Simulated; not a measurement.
## Does relaxation matter for the field gradients of K3NaSe2O8?

Start: an entry of the Crystallography Open Database (COD), atoms as given.

Space group P-3m1 (No. 164); a = 5.9060, c = 7.5520 Å, γ = 120.00°.

| site | Wyckoff | site symmetry | x | y | z |
| --- | --- | --- | --- | --- | --- |
| K1 | 2d | 3m. | 0.3333 | 0.6667 | 0.8240 |
| K3 | 1b | -3m. | 0.0000 | 0.0000 | 0.5000 |
| Na | 1a | -3m. | 0.0000 | 0.0000 | 0.0000 |
| Se | 2d | 3m. | 0.3333 | 0.6667 | 0.2724 |
| O7 | 2d | 3m. | 0.3333 | 0.6667 | 0.4852 |
| O9 | 6i | .m. | 0.1842 | 0.3685 | 0.1965 |

One atom of each set is listed.

All values are calculated (DFT, PBE, plane waves and PAW (field gradients read without the response of the frozen cores, which leaves them typically 4 to 6 % off), scalar-relativistic, 420 eV cutoff, Γ-centred 5×5×3 k-points, Fermi–Dirac smearing 0.02 eV), not measured.

The largest force at the start is 1.8 eV/Å. Relaxing the ions at fixed cell moves them by 0.084 Å at most (atom 1, K) and 0.053 Å rms. End positions:

K1 (0.3333, 0.6667, 0.8351)
K3 (0.0000, 0.0000, 0.5000)
Na (0.0000, 0.0000, 0.0000)
Se (0.3333, 0.6667, 0.2780)
O7 (0.3333, 0.6667, 0.4958)
O9 (0.1807, 0.3615, 0.1982)

```json
{"site": "K1", "moved (Å)": "0.084", "first shell before": "10 O at 2.56–3.20 Å", "first shell after": "10 O at 2.56–3.15 Å", "V_zz before (10²¹ V/m²)": "-0.039", "η before": "0.00"}
{"site": "K3", "moved (Å)": "0.000", "first shell before": "12 O at 2.97–3.41 Å", "first shell after": "12 O at 2.94–3.41 Å", "V_zz before (10²¹ V/m²)": "-1.25", "η before": "0.00"}
{"site": "Na", "moved (Å)": "0.000", "first shell before": "6 O at 2.40 Å", "first shell after": "6 O at 2.38 Å", "V_zz before (10²¹ V/m²)": "-0.090", "η before": "0.00"}
{"site": "Se", "moved (Å)": "0.042", "first shell before": "4 O at 1.61–1.63 Å", "first shell after": "4 O at 1.64–1.67 Å", "V_zz before (10²¹ V/m²)": "-2.25", "η before": "0.00"}
{"site": "O7", "moved (Å)": "0.080", "first shell before": "1 Se at 1.61 Å", "first shell after": "1 Se at 1.64 Å", "V_zz before (10²¹ V/m²)": "16.48", "η before": "0.00"}
{"site": "O9", "moved (Å)": "0.038", "first shell before": "1 Se at 1.63 Å", "first shell after": "1 Se at 1.67 Å", "V_zz before (10²¹ V/m²)": "15.73", "η before": "0.01"}
```

Question: What are V_zz and η after the relaxation?

Answer: 

| site | V_zz after | η after | change of V_zz |
| --- | --- | --- | --- |
| K1 | -0.007 | 0.00 | +0.03 |
| K3 | -1.49 | 0.00 | -0.24 |
| Na | -0.17 | 0.00 | -0.08 |
| Se | -2.29 | 0.00 | -0.04 |
| O7 | 18.04 | 0.00 | +1.56 |
| O9 | 17.15 | 0.00 | +1.42 |

The largest change of V_zz is on O7, from 16.48 to 18.04. In per cent, |V_zz| changes by +19 on K, +2 on Se, +9 on O (all sites that start above 0.5).

Of two timed runs behind this (inputs of 14 atoms), the shorter needed 9.5 s of wall time and the longer 34 s, on one thread of Intel Xeon 6975P-C (Granite Rapids). Launch command: `dft run input.yaml --threads 1 --pin off --max-ram 3072MiB --backend cpu --events-out ev --progress --plain --runs-dir out`. The hosts were shared with other jobs. The program was a development build.
